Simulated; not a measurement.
Varying the input for FeCo

All trials start from this input:

```yaml
crystal:
  lattice:
    - [2.8390261, 0.0, 0.0]
    - [0.0, 2.8390261, 0.0]
    - [0.0, 0.0, 2.8390261]
  atoms:
    - { symbol: Fe, position: [0.0, 0.0, 0.0], spin: 4.0 }
    - { symbol: Co, position: [0.5, 0.5, 0.5], spin: 3.0 }
basis:
  ecutwfc: 420
kpoints:
  mp_grid: { grid: [6, 6, 6] }
hamiltonian:
  xc: pbe
scf:
  occupations: { method: gaussian, width: 0.1 }
  lower_state_search: "off"
output:
  forces: true
  stress: true
  eigenvalues: true
  populations: true
magnetization:
  spin_polarized: true
```

Command:

```bash
dft run input.yaml --threads 1 --pin off --max-ram 1331MiB --backend cpu --events-out ev --progress --plain --runs-dir out
```

The run converges in 14 SCF iterations on 20 irreducible k-points: pressure 2.62 GPa, no gap, cell moment 4.69 μB.

These settings were drawn at random to show what each does; none of the numbers is a converged property of the crystal. Each trial's input is given as a difference from the reference's; energies are extrapolated to zero smearing where there is one, and pressure is positive in compression. Charged cells sit in a uniform background, and their pressures hang on that convention.

Trial 1:

```diff
 crystal:
   atoms:
-    - { symbol: Fe, position: [0.0, 0.0, 0.0], spin: 4.0 }
-    - { symbol: Co, position: [0.5, 0.5, 0.5], spin: 3.0 }
+    - { symbol: Fe, position: [0.0, 0.0, 0.0], spin: 3.16 }
+    - { symbol: Co, position: [0.5, 0.5, 0.5], spin: 2.07 }
 basis:
+  ecutrho_ratio: 4
 kpoints:
-  mp_grid: { grid: [6, 6, 6] }
+  mp_grid: { grid: [2, 2, 2] }
 scf:
-  occupations: { method: gaussian, width: 0.1 }
+  occupations: { method: cold, width: "0.005 Ry" }
+  max_iter: 40
+accuracy: low
```

The run converges in 22 SCF iterations on 4 irreducible k-points: energy 921 meV per atom above the reference, pressure 25.17 GPa, no gap, cell moment 6.25 μB. It warns that the state wasn't tested for a lower one.

Trial 2:

```diff
 crystal:
   atoms:
-    - { symbol: Fe, position: [0.0, 0.0, 0.0], spin: 4.0 }
-    - { symbol: Co, position: [0.5, 0.5, 0.5], spin: 3.0 }
+    - { symbol: Fe, position: [0.0, 0.0, 0.0], spin: 3.16 }
+    - { symbol: Co, position: [0.5, 0.5, 0.5], spin: 2.07 }
+total_charge: 36
 hamiltonian:
-  xc: pbe
+  xc: blyp
 scf:
+  max_iter: 77
```

The program refuses the input:

```text
Error: inconsistent input (total_charge): 36 leaves -3.000 electrons of the 33 valence electrons — a charged cell must keep at least one electron
```

Next try, with these keys changed back:

```diff
-total_charge: 36
```

The run converges in 15 SCF iterations on 20 irreducible k-points: pressure 10.44 GPa, no gap, cell moment 4.59 μB.

Trial 3:

```diff
 crystal:
   atoms:
-    - { symbol: Fe, position: [0.0, 0.0, 0.0], spin: 4.0 }
-    - { symbol: Co, position: [0.5, 0.5, 0.5], spin: 3.0 }
+    - { symbol: Fe, position: [0.0, 0.0, 0.0], spin: 3.16 }
+    - { symbol: Co, position: [0.5, 0.5, 0.5], spin: 2.07 }
 basis:
+  ecutrho_ratio: 5
 kpoints:
-  mp_grid: { grid: [6, 6, 6] }
+  mp_grid: { grid: [4, 4, 4], shift: [0.52, 0.15, 0.46] }
 hamiltonian:
-  xc: pbe
+  xc: pw92
```

The run converges in 16 SCF iterations on 64 irreducible k-points: pressure -17.37 GPa, no gap, cell moment 4.38 μB. It warns that the mesh lowers the symmetry.

Trial 4:

```diff
 crystal:
   atoms:
-    - { symbol: Fe, position: [0.0, 0.0, 0.0], spin: 4.0 }
-    - { symbol: Co, position: [0.5, 0.5, 0.5], spin: 3.0 }
+    - { symbol: Fe, position: [0.0, 0.0, 0.0] }
+    - { symbol: Co, position: [0.5, 0.5, 0.5] }
 kpoints:
-  mp_grid: { grid: [6, 6, 6] }
+  mp_grid: { grid: [5, 2, 3] }
 scf:
-  occupations: { method: gaussian, width: 0.1 }
-  lower_state_search: "off"
+  occupations: { method: fermi_dirac, width: 0.0085 }
 output:
-  populations: true
 magnetization:
+  initial_magnetization: 3.0
```

The run converges in 18 SCF iterations on 12 irreducible k-points: energy 240 meV per atom above the reference, pressure 6.91 GPa, no gap, cell moment 4.70 μB. It warns that the mesh lowers the symmetry.

Trial 5:

```diff
 crystal:
   atoms:
-    - { symbol: Fe, position: [0.0, 0.0, 0.0], spin: 4.0 }
-    - { symbol: Co, position: [0.5, 0.5, 0.5], spin: 3.0 }
+    - { symbol: Fe, position: [0.0, 0.0, 0.0] }
+    - { symbol: Co, position: [0.5, 0.5, 0.5] }
-basis:
-  ecutwfc: 420
+basis: {}
 kpoints:
-  mp_grid: { grid: [6, 6, 6] }
+  mp_grid: { grid: [2, 1, 2], shift: [0.5, 0.5, 0.5] }
 hamiltonian:
-  xc: pbe
+  xc: lda
 scf:
-  occupations: { method: gaussian, width: 0.1 }
-  lower_state_search: "off"
+  occupations: { method: fermi_dirac, width: "300 K" }
+  mixing: { beta: 0.82, ndim: 4 }
+  initial_density: { chi_scale: 0, normalization: atom }
+  max_iter: 68
 output:
-  populations: true
+  dos: {}
```

The run converges in 23 SCF iterations on 1 irreducible k-point: pressure -25.70 GPa, cell moment 3.00 μB. It warns that no starting moments were given; that the mesh lowers the symmetry.

Trial 6:

```diff
 crystal:
   atoms:
-    - { symbol: Fe, position: [0.0, 0.0, 0.0], spin: 4.0 }
-    - { symbol: Co, position: [0.5, 0.5, 0.5], spin: 3.0 }
+    - { symbol: Fe, position: [0.0, 0.0, 0.0], spin: 5.0 }
+    - { symbol: Co, position: [0.5, 0.5, 0.5], spin: 5.0 }
 basis:
-  ecutwfc: 420
+  ecutwfc: high
 kpoints:
-  mp_grid: { grid: [6, 6, 6] }
+  mp_grid: { grid: [2, 2, 2], shift: [0.25, 0.25, 0.25] }
 hamiltonian:
-  xc: pbe
+  xc: lda
 scf:
-  occupations: { method: gaussian, width: 0.1 }
+  occupations: { method: tetrahedron }
+  convergence: { dr2_threshold: "1e-13 eV" }
+  max_iter: 80
 magnetization:
+  magnetic_field: 300
```

The program refuses the input:

```text
Error: YAML parse error: error: line 10 column 12: expected `<number> [<unit>]`, got `high`
```

Next try, with these keys changed back:

```diff
 basis:
-  ecutwfc: high
+  ecutwfc: 420
```

The run converges in 23 SCF iterations on 4 irreducible k-points: pressure -17.04 GPa, no gap, cell moment 4.47 μB (in the typed magnetic field). It warns that the printed bands weren't solved further after the SCF; that the state wasn't tested for a lower one; that the mesh lowers the symmetry; that forces and stress under tetrahedra may miss the energy's slope.

Trial 7:

```diff
 crystal:
   atoms:
-    - { symbol: Fe, position: [0.0, 0.0, 0.0], spin: 4.0 }
-    - { symbol: Co, position: [0.5, 0.5, 0.5], spin: 3.0 }
+    - { symbol: Fe, position: [0.0, 0.0, 0.0], spin: 3.16 }
+    - { symbol: Co, position: [0.5, 0.5, 0.5], spin: 2.07 }
 kpoints:
-  mp_grid: { grid: [6, 6, 6] }
+  mp_grid: { kspacing: 0.67 }
 scf:
+  mixing: { preconditioner: tf }
+  initial_density: { chi_scale: 0, normalization: atom }
+  max_iter: 88
 output:
+  optics: { e_range: [0, 10], sigma: 0.2 }
```

The program refuses the input:

```text
Error: YAML parse error: error: line 18 column 29: unknown variant `tf`, expected one of auto, none, kerker, kerker_dos, resta, local_kerker, ldos
```

Next try, with these keys changed back:

```diff
 scf:
-  mixing: { preconditioner: tf }
-  initial_density: { chi_scale: 0, normalization: atom }
```

The run converges in 19 SCF iterations on 10 irreducible k-points: energy 26.4 meV per atom above the reference, pressure 5.00 GPa, no gap, cell moment 4.96 μB. It warns that optics were asked on partly filled bands.

Trial 8 (volume scaled):

```diff
 crystal:
   lattice:
-    - [2.8390261, 0.0, 0.0]
-    - [0.0, 2.8390261, 0.0]
-    - [0.0, 0.0, 2.8390261]
+    - [2.8132413912, 0.0, 0.0]
+    - [0.0, 2.8132413912, 0.0]
+    - [0.0, 0.0, 2.8132413912]
   atoms:
-    - { symbol: Fe, position: [0.0, 0.0, 0.0], spin: 4.0 }
-    - { symbol: Co, position: [0.5, 0.5, 0.5], spin: 3.0 }
+    - { symbol: Fe, position: [0.0, 0.0, 0.0], spin: 3.16 }
+    - { symbol: Co, position: [0.5, 0.5, 0.5], spin: 2.07 }
 kpoints:
-  mp_grid: { grid: [6, 6, 6] }
+  mp_grid: { kspacing: 1.2 }
 scf:
-  occupations: { method: gaussian, width: 0.1 }
+  occupations: { method: gaussian, width: 0.24 }
```

The run converges in 18 SCF iterations on 4 irreducible k-points: energy 973 meV per atom above the reference, pressure 33.00 GPa, no gap, cell moment 6.24 μB.